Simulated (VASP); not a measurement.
**ThP: single point with PBE**

The system is ThP.

```
Th P
1.0
     0.00000    2.91200    2.91200
     2.91200    0.00000    2.91200
     2.91200    2.91200    0.00000
Th P
1 1
Direct
  0.49412 0.51498 0.49895
  0.99780 0.00505 0.01382
```

The cell isn't the ideal one: atoms moved at random, drawn with an rms of 0.05 Å.

```json
{
  "Program": "VASP 6.6.1",
  "Task": "single point",
  "Functional": "PBE",
  "Potentials or basis": "VASP PAW PBE potentials, release 64 (Th, P)",
  "Cutoff": "520 eV",
  "k mesh": "8 × 8 × 8",
  "Occupations": "fermi-dirac, width 0.05 eV",
  "Spin": "no spin polarisation",
  "Further INCAR settings": "ALGO = Normal; EDIFF = 1e-07; NBANDS = 16"
}
```

```
Pressure               : 2.1 GPa
Largest force          : 0.481 eV/Å
Band gap on the k mesh : none (metal or under the smearing width)
```

Forces in eV/Å, atoms in the order of the input:
```
Th   0.117  0.442 -0.148
P   -0.117 -0.442  0.148
```

Stress tensor (GPa, compression positive):
```
 2.05 -0.03  0.01
-0.03  2.33  0.04
 0.01  0.04  2.06
```

Levels at points of the mesh, in eV from the Fermi level:
```csv
k point,band 7,band 8,band 9,band 10,band 11,band 12
"(0.00, 0.00, 0.00)",-1.68,-1.67,0.16,0.17,0.18,1.28
"(0.50, 0.00, 0.00)",-3.45,-3.45,1.07,1.65,1.66,2.43
"(0.00, 0.50, 0.00)",-3.45,-3.45,1.07,1.66,1.66,2.43
"(0.00, 0.00, 0.50)",-3.46,-3.45,1.07,1.66,1.66,2.44
"(0.50, 0.50, 0.50)",-3.45,-3.45,1.07,1.66,1.66,2.43
"(0.50, 0.50, 0.00)",-1.84,-1.55,-1.47,2.06,2.13,2.35
"(0.00, 0.50, 0.50)",-1.84,-1.55,-1.47,2.06,2.13,2.35
"(0.50, 0.00, 0.50)",-1.84,-1.55,-1.53,2.05,2.12,2.36
```

It took 7.5 min on 1 thread of AMD EPYC 7R43 64-Core Processor (Zen 3) (shared host), peak memory 0.33 GiB.

Caveat: spin-orbit coupling is left out, which moves the levels of the heavy elements.
